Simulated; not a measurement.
# GaIr: enthalpy under pressure, worked through

The calculation used DFT PBEsol, scalar-relativistic, plane waves, PAW. (420 eV cutoff, 14×14×14 k-mesh, Gaussian smearing of 0.10 eV, no spin polarisation)

The relaxed crystal:

```yaml
crystal:
  lattice:
    - [3.01951, 0.00000, 0.00000]
    - [0.00000, 3.01951, 0.00000]
    - [0.00000, 0.00000, 3.01951]
  atoms:
    - { symbol: Ga, position: [0.00000, 0.00000, 0.00000] }
    - { symbol: Ir, position: [0.50000, 0.50000, 0.50000] }
```

Cell and atoms were relaxed at each target pressure within the start's symmetry (Pm-3m), at zero temperature; other phases can be more stable under pressure. H = E + PV with P the target; E is the free energy at the smearing used, whose derivative the pressure is, per atom and counted from zero pressure.

Spin–orbit coupling is left out, which can shift energies with elements as heavy as these.

```tsv
P (GPa)	V (Å³/atom)	E − E0 (meV)	H − H0 (meV)
0	13.765	0.0	0.0
3	13.602	1.5	256.2
8	13.353	10.0	676.7
15	13.045	32.0	1253.3
30	12.495	108.1	2447.8
60	11.679	332.9	4706.4
```

Q: Thermodynamics gives dH/dP = V along a relaxed path. Integrate V over P by the trapezoid rule and compare with the computed enthalpies.

A: With 1 eV/Å³ = 160.22 GPa, each step adds the mean volume times ΔP / 160.22:
| P (GPa) | ∫V dP (meV) | H − H0 (meV) | difference (meV) |
| --- | --- | --- | --- |
| 3 | 256.2 | 256.2 | 0.0 |
| 8 | 676.8 | 676.7 | 0.1 |
| 15 | 1253.5 | 1253.3 | 0.2 |
| 30 | 2449.1 | 2447.8 | 1.3 |
| 60 | 4712.3 | 4706.4 | 5.8 |

V(P) curves upward, so the trapezoid rule runs high; integrating a smooth curve through the same points (P as a polynomial of degree 4 in ln V) puts that excess at about 5.8 meV at 60 GPa, against the 5.8 meV found.

Q: At 60 GPa, how much of the enthalpy change is stored energy and how much is the PV term?

A: E rises by 333 meV/atom and PV is 60 × 11.679 / 160.22 = 4374 meV/atom, so PV makes 93 % of ΔH. So between rival structures at high pressure a small difference in volume can outweigh the difference in energy: 1 % of this volume is worth 43.7 meV/atom at this pressure.

Q: What bulk modulus do the lowest pressures give?

A: From the pressures that the runs reached, -3.07 GPa (13.944 Å³) and 3.00 GPa (13.602 Å³), B = −ΔP/Δln V = 6.07 / 0.0249 = 244 GPa, a mean over that range.

Run times: 7 of the runs behind this (inputs of 2 atoms) took 14 to 24 s of wall time each (median 15 s), on one thread of Arm Neoverse V1. Of these: PBEsol cell relaxation, 21 s. Launch command: `dft run input.yaml --threads 1 --pin off --max-ram 2560MiB --backend cpu --events-out ev --progress --plain --runs-dir out`. The hosts were shared, and the program was a development build.
